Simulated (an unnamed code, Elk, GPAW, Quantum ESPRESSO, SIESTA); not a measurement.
# One calculation of TiAl, 5 ways

```
Ti Al
1.0
     3.17906    0.00000    0.00000
     0.00000    3.17906    0.00000
     0.00000    0.00000    3.17906
Ti Al
1 1
Direct
  0.00000 0.00000 0.00000
  0.50000 0.50000 0.50000
```

The cell comes from a database or a generator and needn't be the stable form of this composition.

Alike in all runs: task equation of state; functional LDA; k mesh 8 × 8 × 8; occupations fermi-dirac, width 0.05 eV; no spin polarisation; no spin-orbit coupling. LDA stands for any of its common fits.

| program and potentials | plane-wave cutoff (eV) | notes | equilibrium volume (Å³/atom) | bulk modulus (GPa) |
| --- | --- | --- | --- | --- |
| GPAW, the program's PAW data sets (release 1.2.1) made for this functional | 600 | - | 15.32 | 125.0 |
| SIESTA, files PseudoDojo sr-lda-0.4.1-standard, DZP (energy shift 0.003 Ry; two zetas on semicore shells) | - | atomic basis | 15.32 | 129.1 |
| unnamed code, all-electron LAPW, scalar-relativistic | - | - | 15.25 | 125.2 |
| Quantum ESPRESSO, GBRV 1.5 LDA | 612 | - | 15.26 | 125.1 |
| Elk, all-electron APW+lo, large basis | - | - | 15.26 | 125.3 |

The equilibrium volume spans 15.25 (unnamed code, all-electron LAPW, scalar-relativistic) to 15.32 Å³/atom (SIESTA, files PseudoDojo sr-lda-0.4.1-standard, DZP (energy shift 0.003 Ry; two zetas on semicore shells)), with all-electron results at 15.25 to 15.26. The bulk modulus spans 125.0 (GPAW, the program's PAW data sets (release 1.2.1) made for this functional) to 129.1 GPa (SIESTA, files PseudoDojo sr-lda-0.4.1-standard, DZP (energy shift 0.003 Ry; two zetas on semicore shells)), with all-electron results at 125.2 to 125.3. Rows in atomic bases carry the error of their basis and grid, which can be large. For a metal such a mesh isn't converged, which the comparison doesn't need.

Differences between rows come from potentials, basis sets and numerical settings, since the functional is the same but for its coding. Runs on potential files found faulty are left out.

Wall time of the runs with 2 atoms in the input: LDA equation of state in the unnamed code, 99 s on one thread. The hosts were shared, and the unnamed code was a development build. The version of Quantum ESPRESSO was 7.5.
